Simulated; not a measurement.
AgBr (Fm-3m) from a database of computed structures, relaxed with r2SCAN, was run in a plane-wave code under altered settings. All numbers are computed, without spin polarisation but where a row says otherwise.

```
Ag Br
1.0
     4.09212    0.00000    0.04146
     0.00000    4.09190    0.00000
    -0.05767    0.00000    5.78353
Ag Br
2 2
Direct
  0.74997 0.75000 0.74998
  0.25003 0.25000 0.25002
  0.24998 0.25000 0.75000
  0.75002 0.75000 0.25000
```

The base run's other keys:
```yaml
kpoints:
  mp_grid: { grid: [4, 4, 2] }
hamiltonian:
  xc: hse06
scf:
  occupations: { method: fixed }
  n_extra_bands: 5
```

It takes 14 iterations with 1891 plane waves at 420 eV and 18 k points, and leaves a mean stress of +1.06 GPa. The gap over this mesh is 2.027 eV. It ran on 4 threads of Arm Neoverse N1, on a shared host.

Outcomes, with energy and stress as changes against the base:
```csv
setting,outcome,ΔF (meV/atom),Δ mean stress (GPa),gap on the mesh (eV),iterations,wall time
"PBE hybrid, exx coeff 0.4, omega 0.5 1/Å",converged,–,+0.2,2.011,17,34 s
"PBE hybrid, exx coeff 0.2, omega 0.3 1/Å",converged,–,+0.1,1.588,17,32 s
"PBE hybrid, exx coeff 0.3, omega 0.3 1/Å",converged,–,0.0,2.066,17,33 s
"PBE hybrid, exx coeff -0.2, unscreened",refused,–,–,–,–,0.04 s
"kpoints.mp_grid.grid: [8, 8, 1]",converged,-235,-4.4,2.217,16,55 s
```
A dash marks a value that wasn't obtained or can't be compared. Stress is positive in compression. The base took 30 s. The base's mesh is coarse for a hybrid, so its own values aren't converged.

- PBE hybrid, exx coeff 0.4, omega 0.5 1/Å. That is 40 % exact exchange, screened with ω = 0.5 1/Å, against HSE06's 25 % screened at 0.208 1/Å. The mean stress moves by +0.2 GPa and the gap on the mesh by -0.016 eV (to 2.011). Totals of different functionals aren't comparable.
- PBE hybrid, exx coeff 0.2, omega 0.3 1/Å. That is 20 % exact exchange, screened with ω = 0.3 1/Å, against HSE06's 25 % screened at 0.208 1/Å. The mean stress moves by +0.1 GPa and the gap on the mesh by -0.439 eV (to 1.588). Totals of different functionals aren't comparable.
- PBE hybrid, exx coeff 0.3, omega 0.3 1/Å. That is 30 % exact exchange, screened with ω = 0.3 1/Å, against HSE06's 25 % screened at 0.208 1/Å. The mean stress moves by 0.0 GPa and the gap on the mesh by +0.038 eV (to 2.066). Totals of different functionals aren't comparable.
- PBE hybrid, exx coeff -0.2, unscreened. The program doesn't start. Error: invalid value for `hamiltonian.xc.exx.coeff`: must be finite and in (0, 1]; got -0.2
- kpoints.mp_grid.grid: [8, 8, 1]. The free energy moves by -235 meV an atom, the mean stress by -4.4 GPa and the gap on the mesh by +0.190 eV (to 2.217). The gap changes mostly because other points are sampled; a mesh that misses a band edge overestimates it. The mesh is too coarse.

The runs are scalar-relativistic, without spin-orbit coupling.

The stress of a hybrid is loosely converged in these runs.

The meshes of the hybrids are coarse, so their gaps aren't converged to the digits shown.
